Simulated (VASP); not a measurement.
**TiNi: electric field gradients with PBEsol**

The system is TiNi.

```xyz
4
Lattice="2.8837 0.0000 0.0000 0.0000 4.1062 0.0000 -0.6446 0.0000 4.6227" Properties=species:S:1:pos:R:3 pbc="T T T"
Ti    0.7230    3.0796    3.3209
Ti    1.5161    1.0266    1.3017
Ni    2.2402    1.0266    3.8146
Ni   -0.0011    3.0796    0.8080
```

| Quantity | Value |
| --- | --- |
| Program | VASP 6.6.1 |
| Task | electric field gradients |
| Functional | PBEsol |
| Potentials or basis | VASP PAW PBE potentials, release 64 (Ti_sv, Ni) |
| Cutoff | 520 eV |
| k mesh | 16 × 11 × 10 |
| Occupations | fermi-dirac, width 0.05 eV |
| Spin | collinear spin, ferromagnetic start |
| Starting moments | [0.0, 0.0, 0.8, 0.8] μB |
| Further INCAR settings | ALGO = Normal; EDIFF = 1e-07 |

The pressure is -5.9 GPa, the largest force is 0.132 eV/Å and the band gap on the k mesh is none (metal or under the smearing width). The net moment is 0.00 μB per cell. The valence electrons inside the program's atomic spheres are Ti 10.25; Ni 9.40.

Forces in eV/Å, atoms in the order of the input:
```
Ti   0.046  0.000  0.007
Ti  -0.046  0.000 -0.007
Ni  -0.068  0.000  0.113
Ni   0.068  0.000 -0.113
```

Stress tensor (GPa, compression positive):
```
-4.88  0.00 -0.71
 0.00 -7.04  0.00
-0.71  0.00 -5.79
```

Levels at points of the mesh, in eV from the Fermi level:
Spin up:
```tsv
k point	band 20	band 21	band 22	band 23	band 24	band 25
(0.00, 0.00, 0.00)	-1.39	-0.40	0.17	0.29	0.37	1.23
(0.50, 0.00, 0.00)	-1.28	-1.17	-0.70	-0.21	0.32	0.91
(0.00, 0.00, 0.50)	-1.67	-0.70	0.15	0.16	0.36	0.55
(0.50, 0.00, 0.50)	-1.08	-0.83	-0.42	-0.21	0.69	1.35
```
Spin down:
| k point | band 20 | band 21 | band 22 | band 23 | band 24 | band 25 |
| --- | --- | --- | --- | --- | --- | --- |
| (0.00, 0.00, 0.00) | -1.39 | -0.40 | 0.17 | 0.29 | 0.37 | 1.23 |
| (0.50, 0.00, 0.00) | -1.28 | -1.17 | -0.70 | -0.21 | 0.32 | 0.91 |
| (0.00, 0.00, 0.50) | -1.67 | -0.70 | 0.15 | 0.16 | 0.36 | 0.55 |
| (0.50, 0.00, 0.50) | -1.08 | -0.83 | -0.42 | -0.21 | 0.69 | 1.35 |

Electric field gradients, principal values (V/Å²):
```tsv
atom	Vxx	Vyy	Vzz
1 Ti	-0.894	-9.082	9.975
2 Ti	-0.894	-9.082	9.975
3 Ni	-5.440	-14.918	20.358
4 Ni	-5.440	-14.918	20.358
```

It took 23 min on 1 thread of Intel(R) Xeon(R) Platinum 8259CL CPU @ 2.50GHz (Skylake/Cascade Lake), with other jobs on the host, peak memory 1 GiB.

Caveat: the PAW data sets were made with another functional, which shifts forces and pressure a little.
